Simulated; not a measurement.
# AgI under compression and expansion

Space group Fm-3m (No. 225). a = 6.067 Å, b = 6.067 Å, c = 6.067 Å, α = 90.00°, β = 90.00°, γ = 90.00°
```tsv
atom	site	symmetry	x	y	z
Ag	4a	m-3m	0.0000	0.0000	0.0000
I	4b	m-3m	0.5000	0.0000	0.0000
```

The runs use the primitive cell with vectors (0.000, 3.034, 3.034), (3.034, 0.000, 3.034), (3.034, 3.034, 0.000) Å, to which the k mesh refers.

Symmetry: Fm-3m, No. 225, cubic system. Conventional cell: a = 6.067 Å, b = 6.067 Å, c = 6.067 Å, α = 90.00°, β = 90.00°, γ = 90.00°. Around Ag (site symmetry m-3m) lie 6 I at 3.03 Å. I (site symmetry m-3m) is surrounded by 6 Ag at 3.03 Å.

The cell is COD entry 1509386, as deposited and not checked against the literature; nothing was relaxed.

No spin–orbit coupling, which matters for the heavy atoms here.

Levels of theory: DFT, PBE, all-electron LAPW, scalar-relativistic; DFT, PBE, PAW with the program's default frozen-core files, scalar-relativistic.

For LAPW: a Γ-centred 8×8×8 k mesh, Fermi–Dirac smearing of 0.02 eV, basis error target 0.25 meV/atom, no spin polarisation. PAW takes a cutoff of 420 eV at this cell. The runs share mesh, smearing and spin set-up. Plane-wave (PAW) pressures include the program's estimate of the Pulay term.

The cell above is scaled evenly, with fractional coordinates and shape held.

```json
{"V/V(cell)": "0.9400", "V (Å³/atom)": "26.240", "P, LAPW (GPa)": "4.95", "P, PAW (GPa)": "4.94", "gap on the k mesh, LAPW (eV)": "0.43", "free energy over the lowest listed, PAW (meV/atom)": "40.5"}
{"V/V(cell)": "0.9405", "V (Å³/atom)": "26.254", "P, LAPW (GPa)": "4.92", "P, PAW (GPa)": "4.91", "gap on the k mesh, LAPW (eV)": "0.43", "free energy over the lowest listed, PAW (meV/atom)": "40.1"}
{"V/V(cell)": "0.9600", "V (Å³/atom)": "26.798", "P, LAPW (GPa)": "3.75", "P, PAW (GPa)": "3.75", "gap on the k mesh, LAPW (eV)": "0.49", "free energy over the lowest listed, PAW (meV/atom)": "25.5"}
{"V/V(cell)": "0.9700", "V (Å³/atom)": "27.077", "P, LAPW (GPa)": "3.21", "P, PAW (GPa)": "3.20", "gap on the k mesh, LAPW (eV)": "0.52", "free energy over the lowest listed, PAW (meV/atom)": "19.4"}
{"V/V(cell)": "0.9800", "V (Å³/atom)": "27.356", "P, LAPW (GPa)": "2.69", "P, PAW (GPa)": "2.69", "gap on the k mesh, LAPW (eV)": "0.55", "free energy over the lowest listed, PAW (meV/atom)": "14.3"}
{"V/V(cell)": "0.9900", "V (Å³/atom)": "27.635", "P, LAPW (GPa)": "2.21", "P, PAW (GPa)": "2.21", "gap on the k mesh, LAPW (eV)": "0.58", "free energy over the lowest listed, PAW (meV/atom)": "10.0"}
{"V/V(cell)": "1.0000", "V (Å³/atom)": "27.915", "P, LAPW (GPa)": "1.76", "P, PAW (GPa)": "1.75", "gap on the k mesh, LAPW (eV)": "0.60", "free energy over the lowest listed, PAW (meV/atom)": "6.6"}
{"V/V(cell)": "1.0100", "V (Å³/atom)": "28.194", "P, LAPW (GPa)": "?", "P, PAW (GPa)": "?", "gap on the k mesh, LAPW (eV)": "?", "free energy over the lowest listed, PAW (meV/atom)": "?"}
{"V/V(cell)": "1.0200", "V (Å³/atom)": "28.473", "P, LAPW (GPa)": "0.93", "P, PAW (GPa)": "0.93", "gap on the k mesh, LAPW (eV)": "0.66", "free energy over the lowest listed, PAW (meV/atom)": "1.9"}
{"V/V(cell)": "1.0300", "V (Å³/atom)": "28.752", "P, LAPW (GPa)": "0.56", "P, PAW (GPa)": "0.55", "gap on the k mesh, LAPW (eV)": "0.68", "free energy over the lowest listed, PAW (meV/atom)": "0.6"}
{"V/V(cell)": "1.0400", "V (Å³/atom)": "29.031", "P, LAPW (GPa)": "0.20", "P, PAW (GPa)": "0.20", "gap on the k mesh, LAPW (eV)": "0.71", "free energy over the lowest listed, PAW (meV/atom)": "0.0"}
{"V/V(cell)": "1.0600", "V (Å³/atom)": "29.590", "P, LAPW (GPa)": "-0.44", "P, PAW (GPa)": "-0.45", "gap on the k mesh, LAPW (eV)": "0.76", "free energy over the lowest listed, PAW (meV/atom)": "0.5"}
```

**Question.** Fill in the row V/V(cell) = 1.0100.

**Answer.** P, LAPW (GPa) = 1.33, P, PAW (GPa) = 1.33, gap on the k mesh, LAPW (eV) = 0.63, free energy over the lowest listed, PAW (meV/atom) = 3.9.

**Question.** What do Birch–Murnaghan fits to the pressures give?

**Answer.** LAPW: V0 = 29.20 Å³/atom, B0 = 35 GPa, B0′ = 5.5; PAW: V0 = 29.19 Å³/atom, B0 = 35 GPa, B0′ = 5.4.

PAW's V0 lies -0.02 % from the all-electron value and its B0 0.1 %. Symmetry fixes shape and coordinates here, so this is the relaxed modulus.

Time and hardware: 24 timed runs behind this (inputs of 2 atoms) needed 3.7 to 18 s of wall time each (median 11 s), on one thread of Intel Xeon Platinum 8488C (Sapphire Rapids), where recorded. Some hosts were shared, so the times are rough. The program was a development build.
